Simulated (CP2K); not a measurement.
A run of CP2K 2026.2 is set up as follows.

The input limoo2_scf.inp:

```
&GLOBAL
  PROJECT limoo2_scf
  RUN_TYPE ENERGY_FORCE
  PRINT_LEVEL LOW
&END GLOBAL
&FORCE_EVAL
  METHOD QS
  STRESS_TENSOR ANALYTICAL
  &DFT
    BASIS_SET_FILE_NAME BASIS_MOLOPT_UZH
    POTENTIAL_FILE_NAME POTENTIAL_UZH
    &MGRID
      CUTOFF 600
      REL_CUTOFF 60
      NGRIDS 4
    &END MGRID
    &QS
      METHOD GPW
      EPS_DEFAULT 1.0E-10
    &END QS
    &KPOINTS
      SCHEME MONKHORST-PACK 11 11 11
      GAMMA_CENTERED T
      SYMMETRY T
      SYMMETRY_BACKEND SPGLIB
    &END KPOINTS
    &SCF
      SCF_GUESS ATOMIC
      EPS_SCF 1.0E-6
      MAX_SCF 100
      ADDED_MOS 17
      CHOLESKY OFF
      EPS_EIGVAL 1.0E-7
      &DIAGONALIZATION ON
        ALGORITHM STANDARD
      &END DIAGONALIZATION
      &MIXING ON
        METHOD BROYDEN_MIXING
        ALPHA 0.4
        BETA 1.5
        NBUFFER 8
      &END MIXING
      &SMEAR ON
        METHOD GAUSSIAN
        SIGMA [eV] 0.1
      &END SMEAR
    &END SCF
    &XC
      &XC_FUNCTIONAL
        &GGA_X_PBE
        &END GGA_X_PBE
        &GGA_C_PBE
        &END GGA_C_PBE
      &END XC_FUNCTIONAL
    &END XC
    &PRINT
      &KPOINTS ON
      &END KPOINTS
      &MULLIKEN ON
      &END MULLIKEN
      &MO ON
        ENERGIES T
        OCCUPATION_NUMBERS T
        &EACH
          QS_SCF 0
        &END EACH
        ADD_LAST NUMERIC
      &END MO
      &LOWDIN ON
      &END LOWDIN
      &HIRSHFELD ON
        SHAPE_FUNCTION DENSITY
      &END HIRSHFELD
      &E_DENSITY_CUBE ON
        STRIDE 2
      &END E_DENSITY_CUBE
      &V_HARTREE_CUBE ON
        STRIDE 2
      &END V_HARTREE_CUBE
      &ELF_CUBE ON
        STRIDE 2
      &END ELF_CUBE
    &END PRINT
  &END DFT
  &SUBSYS
    &CELL
      ABC 5.5836378068 5.5836378067 5.5836378068
      ALPHA_BETA_GAMMA 28.7161191831 28.7161191826 28.7161191820
      PERIODIC XYZ
    &END CELL
    &COORD
      SCALED
      Mo  0.0000000000 0.0000000000 0.0000000000
      O   0.7536067900 0.7536067900 0.7536067900
      O   0.2463932100 0.2463932100 0.2463932100
      Li  0.5000000000 0.5000000000 0.5000000000
    &END COORD
    &KIND Mo
      BASIS_SET TZVP-MOLOPT-PBE-GTH-q14
      POTENTIAL GTH-PBE-q14
    &END KIND
    &KIND O
      BASIS_SET TZVP-MOLOPT-PBE-GTH-q6
      POTENTIAL GTH-PBE-q6
    &END KIND
    &KIND Li
      BASIS_SET TZVP-MOLOPT-PBE-GTH-q3
      POTENTIAL GTH-PBE-q3
    &END KIND
    &PRINT
      &ATOMIC_COORDINATES ON
      &END ATOMIC_COORDINATES
      &CELL ON
      &END CELL
      &SYMMETRY ON
      &END SYMMETRY
    &END PRINT
  &END SUBSYS
  &PRINT
    &FORCES ON
    &END FORCES
    &STRESS_TENSOR ON
    &END STRESS_TENSOR
  &END PRINT
&END FORCE_EVAL
```

Potentials or basis: POTENTIAL_UZH Mo GTH-PBE-q14, O GTH-PBE-q6, Li GTH-PBE-q3; TZVP-MOLOPT-PBE-GTH basis.

Launch:

```bash
$ OMP_NUM_THREADS=1 cp2k.psmp -i limoo2_scf.inp -o limoo2_scf.out
```

**Question.** Estimate the pressure.

**Answer.** 6.5 GPa.

**Question.** Estimate the Hirshfeld charges.

**Answer.** Mo +0.47; O -0.29; Li +0.11 e.

**Question.** What does it give for the band gap on the k mesh?

**Answer.** None (metal or under the smearing width).

**Question.** What does it give for the largest force?

**Answer.** 0.136 eV/Å.

Forces on the atoms (eV/Å):
```
Mo   0.000  0.000  0.000
O    0.130  0.033  0.020
O   -0.130 -0.033 -0.020
Li   0.000  0.000  0.000
```

Caveat: the basis of atomic orbitals isn't converged, which shifts pressures, moduli and gaps; an odd number of electrons without spin polarisation forces a metal; a magnetic or distorted state may lie lower.

Cost: the PBE single point behind this (4 atoms in its input) took 6.4 min on one thread of Arm Neoverse V2. The host was shared, so the time is rough.
